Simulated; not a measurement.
# BaF2 (Frankdicksonite) (Fm-3m): settings compared, part 2 of 2

**3. Relaxation of cell and atoms, RPBE+D4**

Input file input.yaml:

```yaml
crystal:
  lattice:
    - [0.0, 3.10005, 3.10005]
    - [3.10005, 0.0, 3.10005]
    - [3.10005, 3.10005, 0.0]
  atoms:
    - { symbol: Ba, position: [0.0, 0.0, 0.0] }
    - { symbol: F, position: [0.75, 0.75, 0.75] }
    - { symbol: F, position: [0.25, 0.25, 0.25] }
hamiltonian:
  xc: rpbe
  pseudopotentials: { kind: paw }
  dispersion: d4
kpoints:
  mp_grid: { grid: [8, 8, 8] }
scf:
  occupations: { method: fermi_dirac, width: 0.05 }
output:
  forces: true
  stress: true
relax:
  f_tol: 0.01
  max_steps: 40
  cell: { stress_tol: 0.05 }
```

Potentials or basis: built-in PAW.

Run with:

```
$ dft run input.yaml --threads 2 --pin off --max-ram 5632MiB --backend cpu --events-out ev --progress --plain --runs-dir out
```

The program printed:

```text
Warning: RAYON_NUM_THREADS=2 ignored (pool sized by the plan → 2); use --threads N
Engine: dft, aarch64-unknown-linux-gnu
Pseudopotentials: kind: paw
Pseudopotential: Ba, paw, valence charge 10, recommended cutoff 420 eV (normal), Ba.paw
Pseudopotential: F, paw, valence charge 7, recommended cutoff 420 eV (normal), F.paw
Functional definition: RPBE
  parameter kappa = 0.804
  parameter beta = 0.06672455060314922
  exchange = rpbe_x(kappa = kappa, mu = beta*pi^2/3)
  correlation = pbe_c(beta = beta)
Crystal: 3 atoms, lattice volume = 59.585 Å³
Basis set: ecut = 420 eV, 1211 PW (Γ), exchange–correlation on 60×60×60 points (8 copies of the dense FFT grid, shifted against one another)
Bands: 16, of which v1, the nominal top of the filled ones, is band 12 counted from 1 (11 counted from 0)
Symmetry: 48 space group operations
Space group: Fm-3m (ITA 225), of the structure as read, at distance tolerance 3.9e-5 Å
k-points: 29 of 512
Non-local potential: Ba, projectors of the file, l = 0: 3, l = 1: 2, l = 2: 2, l = 3: 2
Non-local potential: F, projectors of the file, l = 0: 2, l = 1: 2, l = 2: 1
PAW form: soft (Blöchl's): semilocal exchange-correlation on the pseudo side does not see the compensation charge
[... 99 lines left out ...]
  E_hartree    = 599.069271
  E_xc         = -331.798365
  E_vxc        = -343.756569  (∫ρ·V_xc dr)
  E_paw        = -5638.637268  (= ΣΔE_a)
  E_vpaw       = -165.627101  (= ΣTr[D̂ρ^β])
  E_aug_tail   = 0.004180  (compensation charges beyond the density's cutoff)
  E_ewald      = -1418.106324
  E_disp       = -0.622791  (pairwise vdW)
  E_core_change = -0.095565  (= ΣΔE_core)
  E_smearing   = -0.000000  (= −TS)
  E_closure    = -0.000000  (closes the sum)
  Σ components = -7586.788486   (vs F -7586.788486, Δ=0.00e0)
--- Forces (eV/Å), atoms counted from 1 ---
  atom   1  Ba    -0.00000000     0.00000000     0.00000000
  atom   2  F      0.00000000     0.00000000    -0.00000000
  atom   3  F     -0.00000000     0.00000000     0.00000000
  max |Σ_I F_I| component: 1.62e-17 eV/Å
--- Stress (GPa, compression-positive) ---
        0.035036       0.000000      -0.000000
        0.000000       0.035036       0.000000
       -0.000000       0.000000       0.035036
  P = ⅓ Tr σ = 0.0350 GPa (0.350 kbar)
--- Relaxed structure (5 steps of the walk, 4 accepted, 2 SCFs on fresh bases) ---
  F+E_penalty+E_count = -7586.78848629 eV   max|allowed force component| = 3.200e-17 eV/Å   (the final SCF, on the basis selected at the relaxed cell)
  cell:  # Å, volume = 62.2499 Å³
    - [-1.97445664648216e-34, 3.1455956481200897, 3.1455956481200897]
    - [3.1455956481200897, 3.0572232034724735e-34, 3.1455956481200897]
    - [3.1455956481200897, 3.1455956481200897, -4.4584505287836393e-35]
  atoms:
    - { symbol: Ba, position: [-2.6694666956303692e-36, 1.9603053411346197e-35, 9.734115930530923e-36] }
    - { symbol: F, position: [0.75, 0.75, 0.75] }
    - { symbol: F, position: [0.24999999999999997, 0.24999999999999997, 0.24999999999999997] }
```

Run time: 7 s. Hardware: 2 threads of Arm Neoverse V1, shared host; peak memory 0.34 GiB.

Results:

```yaml
Free_energy: -7586.7885 eV
Relaxed_volume: 20.75 Å³/atom
Relaxed_cell: a = 4.449 Å, b = 4.449 Å, c = 4.449 Å, α = 60.00°, β = 60.00°, γ = 60.00°
Space_group_after_relaxing_to_0.05_Å: Fm-3m (No. 225)
Energy_gained_by_relaxing: 6.5 meV/atom
Ionic_steps: 6
Pressure_after_relaxing: 0.0 GPa
Band_gap_on_the_k_mesh: 6.93 eV
```

Step by step:
| step | energy change (eV) | largest force (eV/Å) | volume (Å³) |
| --- | --- | --- | --- |
| 1 | 0.0000 | 0.0000 | 59.58 |
| 2 | -0.0125 | 0.0000 | 62.12 |
| 3 | -0.0127 | 0.0000 | 62.01 |
| 4 | -0.0193 | 0.0000 | 62.01 |
| 5 | -0.0189 | 0.0000 | 62.25 |
| 6 | -0.0194 | 0.0000 | 62.25 |

Final structure:
```
CELL_PARAMETERS angstrom
0.00000 3.14560 3.14560
3.14560 0.00000 3.14560
3.14560 3.14560 0.00000
ATOMIC_POSITIONS crystal
Ba 0.00000 0.00000 0.00000
F 0.75000 0.75000 0.75000
F 0.25000 0.25000 0.25000
```

Caveat: the plane-wave basis is chosen anew once the cell has moved, so the energies of steps on either side of that aren't comparable; the pressure holds a Pulay correction of +0.3 GPa for the finite cutoff; spin-orbit coupling is left out, which moves the levels of the heavy elements; the PAW data sets come from PBE, with cores solved anew for the run's functional, which leaves a small shift of forces and pressure. A k mesh can miss the band edges.

**4. Relaxation of cell and atoms, revPBE+D3(BJ)**

input.yaml: that of step 3 with these lines changed.

```diff
@@ -10,5 +10,5 @@
 hamiltonian:
-  xc: rpbe
+  xc: revpbe
   pseudopotentials: { kind: paw }
-  dispersion: d4
+  dispersion: d3bj
 kpoints:
@@ -20,2 +20,6 @@
   stress: true
+  write_density: true
+  write_potential: true
+  elf: true
+  volumetric_format: npy
 relax:
```

Run with:

```
$ dft run input.yaml --threads 2 --pin off --max-ram 5632MiB --backend cpu --events-out ev --progress --plain --runs-dir out
```

Run time: 6.2 s. Hardware: 2 threads of Arm Neoverse V1, shared host; peak memory 0.34 GiB.

Results (log left out):

* Free energy: -7582.9245 eV
* Relaxed volume: 20.38 Å³/atom
* Relaxed cell: a = 4.422 Å, b = 4.422 Å, c = 4.422 Å, α = 60.00°, β = 60.00°, γ = 60.00°
* Space group after relaxing (to 0.05 Å): Fm-3m (No. 225)
* Energy gained by relaxing: 2.3 meV/atom
* Ionic steps: 5
* Pressure after relaxing: 0.0 GPa
* Band gap on the k mesh: 7.01 eV, indirect (least direct gap 7.08 eV)

The path:
| step | energy change (eV) | largest force (eV/Å) | volume (Å³) |
| --- | --- | --- | --- |
| 1 | 0.0000 | 0.0000 | 59.58 |
| 2 | -0.0031 | 0.0000 | 61.06 |
| 3 | -0.0068 | 0.0000 | 61.06 |
| 4 | -0.0067 | 0.0000 | 61.15 |
| 5 | -0.0069 | 0.0000 | 61.15 |

Final structure:
```
Ba F
1.0
     0.00000    3.12704    3.12704
     3.12704    0.00000    3.12704
     3.12704    3.12704    0.00000
Ba F
1 2
Direct
  0.00000 0.00000 0.00000
  0.75000 0.75000 0.75000
  0.25000 0.25000 0.25000
```

Levels at points of the mesh, in eV from the valence-band top:
```
             k point  band 8  band 9  band 10  band 11  band 12  band 13  band 14  band 15  band 16
  (0.00, 0.00, 0.00)   -1.38   -1.38    -0.08    -0.08    -0.08     7.01     9.23     9.23    11.28
 (0.00, 0.00, -0.50)   -0.99   -0.61    -0.35    -0.17    -0.17     9.12     9.23     9.23     9.77
(0.00, -0.50, -0.50)   -0.34   -0.34    -0.31    -0.31    -0.13     7.45     9.01    10.61    11.81
```

Caveat: the plane-wave basis is chosen anew once the cell has moved, so the energies of steps on either side of that aren't comparable; the pressure holds a Pulay correction of +0.3 GPa for the finite cutoff; spin-orbit coupling is left out, which moves the levels of the heavy elements; the PAW data sets come from PBE, with cores solved anew for the run's functional, which leaves a small shift of forces and pressure. A hybrid or GW would open this gap; revPBE tends to underestimate it.

**5. Summary**

| level | gap on the mesh (eV) | pressure (GPa) | relaxed volume (Å³/atom) |
| --- | --- | --- | --- |
| RPBE+D3(BJ) | 7.62 | 0.0 | 17.90 |
| RPBE+D4 | 6.93 | 0.0 | 20.75 |
| revPBE+D3(BJ) | 7.01 | 0.0 | 20.38 |

Alike in all rows: task relaxation of cell and atoms; potentials or basis built-in PAW; no spin polarisation; cell relaxed; k mesh 8 × 8 × 8; cutoff (eV) 420; smearing fermi-dirac 0.05 eV.

Caveats: the plane-wave basis is chosen anew once the cell has moved, so the energies of steps on either side of that aren't comparable; spin-orbit coupling is left out, which moves the levels of the heavy elements; the PAW data sets come from PBE, with cores solved anew for the run's functional, which leaves a small shift of forces and pressure.

Total energies depend on the potentials used, so only differences within one code and one set of settings carry meaning.
